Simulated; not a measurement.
## ZrOs (Pm-3m), one atom moved over a plane

Level of theory: DFT r2SCAN, scalar-relativistic, plane waves, PAW. Settings: plane waves to 500 eV, k-mesh 14×14×14 (Γ-centred), Gaussian smearing 0.15 eV. Spin–orbit coupling is left out, which can shift energies with elements as heavy as these. No spin polarisation. Energies are free energies at this smearing, counted from the undisturbed cell; pressure is positive in compression.

The starting cell (as given, not relaxed at this level; it stands at 2.0 GPa, and it needn't be the usual structure):

```
Zr Os
1.0
     3.26300    0.00000    0.00000
     0.00000    3.26300    0.00000
     0.00000    0.00000    3.26300
Zr Os
1 1
Cartesian
  1.6315 1.6315 1.6315
  0.0000 0.0000 0.0000
```

Atom 2 (Os) is moved by p along (0.707, 0.707, 0.000) and q along (0.000, 0.000, 1.000) (Å), all else fixed. Points are written (p, q).

p was sampled at -0.450, -0.225, 0.000, 0.225, 0.450 and q at -0.450, -0.225, 0.000, 0.225, 0.450.

Q: Where on the computed points is the energy highest, and how high?

A: At (-0.450, -0.450), (-0.450, 0.450), (0.450, -0.450), (0.450, 0.450): 2.04 eV/cell.

Q: Away from (0, 0), which computed point is lowest?

A: (0.000, -0.225), (0.000, 0.225): 0.20 eV/cell.

The map, in eV/cell:

```csv
p \ q,-0.450,-0.225,0.000,0.225,0.450
-0.450,2.04,1.15,0.85,1.15,2.04
-0.225,1.05,0.42,0.20,0.42,1.05
0.000,0.77,0.20,0.00,0.20,0.77
0.225,1.05,0.42,0.20,0.42,1.05
0.450,2.04,1.15,0.85,1.15,2.04
```

Timing: 9 of the runs behind this (r2SCAN single point; inputs of 2 atoms) needed 6.9 to 81 s of wall time each (median 50 s), on one thread of Arm Neoverse V1 or Arm Neoverse V2. Launch command: `dft run input.yaml --threads 1 --pin off --max-ram 2560MiB --backend cpu --events-out ev --progress --plain --runs-dir out`. The hosts were shared, and the program was a development build.
